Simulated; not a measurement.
# TaO2 (P4_2/mnm), symmetry broken, then relaxed

Method: DFT r2SCAN, scalar-relativistic, plane waves, PAW. Cutoff 500 eV, Γ-centred 8×8×12 k-points, Gaussian smearing of 0.15 eV. Spin–orbit coupling is left out, which can shift energies with elements as heavy as these. No spin polarisation. Energies are free energies at this smearing, counted from the undisturbed cell; pressure is positive in compression.

Zero of the scan (relaxed at this level; it needn't be the usual structure):

```
Ta O
1.0
     4.96845    0.00000    0.00000
     0.00000    4.96845    0.00000
     0.00000    0.00000    2.84572
Ta O
2 4
Direct
  0.00000 0.00000 0.50000
  0.50000 0.50000 0.00000
  0.71557 0.28443 0.50000
  0.28443 0.71557 0.50000
  0.21557 0.21557 0.00000
  0.78443 0.78443 0.00000
```

The atoms are displaced (Å, in the unstrained cell):

```csv
atom,ux,uy,uz
Ta1,-0.028,-0.004,0.027
Ta2,0.014,0.017,0.020
O3,-0.005,-0.002,0.034
O4,-0.027,0.003,-0.007
O5,0.030,-0.005,-0.018
O6,0.016,-0.009,-0.056
```

The cell is strained by (-0.0483, 0.0604, -0.0822, -0.0641, 0.0084, -0.0355) (xx, yy, zz, yz, xz, xy; engineering shear). Cell and atoms are then relaxed.

**Question.** Does the relaxation return to the undisturbed structure?

**Answer.** Yes (up to a choice of domain or origin): same space group and volume, and an energy 0.0 meV/atom from it. The disturbance itself cost 224.5 meV/atom. The final space group reads P4_2/mnm (tolerance 0.05 Å) and the volume changes by 0.02 %.

Final structure:

```
Ta O
1.0
     4.96719   -0.00001    0.00000
     0.00000    4.96780   -0.00005
    -0.00001    0.00003    2.84733
Ta O
2 4
Direct
  0.00000 0.00001 0.50000
  0.50000 0.50000 0.99998
  0.71548 0.28467 0.50002
  0.28452 0.71533 0.49999
  0.21548 0.21532 0.00000
  0.78452 0.78467 0.00001
```

The relaxation, step by step (energy from the first step; small jumps at an unchanged geometry come where the plane waves are selected anew for the new cell):

```tsv
step	ΔE (meV/atom)	largest force component (eV/Å)	pressure (GPa)
1	0.0	1.239	26.80
2	-163.4	0.565	7.04
3	-219.9	0.216	0.78
4	-223.3	0.124	0.09
5	-223.7	0.002	0.07
6	-224.5	0.002	0.15
7	-224.5	0.001	-0.01
8	-224.5	0.001	-0.01
```

Cost: 3 runs of about 12 core-minutes in all, on Intel Xeon 6975P-C (Granite Rapids) (shared hosts).